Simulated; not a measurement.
VOs (P-6m2); spiral at 0.167 of the way from Γ to M.

```
CELL_PARAMETERS angstrom
2.76341 0.00000 0.00000
-1.38171 2.39318 0.00000
0.00000 0.00000 4.25802
ATOMIC_POSITIONS crystal
V 0.66667 0.33333 0.00000
Os 0.00000 0.00000 0.50000
```

Geometry: a structure from the Materials Project; nothing is relaxed.

Functional, mesh and filling: PBE, 12×12×6 k mesh, Fermi–Dirac smearing of 0.08 eV, spiral q = (0.0833, 0.0000, 0.0000), mesh shifted by (0.5, 0.0, 0.0) steps. PAW means the program on its default frozen-core files. Site moments are integrated in spheres about the atoms. Start moments (μB): V1 0.4.

The self-consistent cycle went as follows.

```
iteration  Harris–Foulkes energy less the last (meV)  density residual (eV)  ∫|m| (μB)
        1                                   -442.978                1.6e+00     0.3515
        2                                   -220.842                2.4e+00     0.3453
        3                                   -323.866                5.1e+00     0.3295
        4                                     -4.518                9.9e-02     0.3469
        5                                     -9.901                1.7e-01     0.3440
        6                                      0.534                1.0e-03     0.3444
        7                                      0.359                1.4e-05     0.3438
        8                                      0.235                3.7e-06     0.3436
        9                                      0.157                3.9e-05     0.3434
       10                                     -0.469                7.8e-03     0.3434
       11                                      0.055                1.9e-07     0.3432
       12                                      0.018                9.0e-08     0.3440
       13                                      0.013                4.4e-07     0.3461
       14                                      0.011                1.0e-06     0.3500
       15                                      0.008                2.2e-07     0.3552
       16                                      0.006                2.0e-08     0.3606
       17                                      0.004                2.5e-08     0.3662
       18                                      0.002                4.3e-07     0.3707
       19                                      0.001                5.1e-07     0.3784
       20                                      0.000                6.0e-08     0.3835
       21                                      0.000                3.9e-09     0.3858
```

Site moments (μB): V1 0.30, Os2 -0.01. Cell moment 0.36 μB in the turning frame.

The runs typed with the search for lower states off end where their start leads. Spin–orbit coupling is left out although heavy atoms are present. None of this fixes the real material's magnetic order: only patterns that fit the cell were computed, without spin fluctuations and on one mesh and smearing, with a functional that can overstate moments.

A run of the calculation behind this (2 atoms in its input) needed 61 s on 2 threads of Arm Neoverse V2, with a peak memory of 0.57 GiB. The command was `dft run input.yaml --threads 2 --pin off --max-ram 5120MiB --backend cpu --events-out ev --progress --plain --runs-dir out`. The host was shared, and the program was a development build.
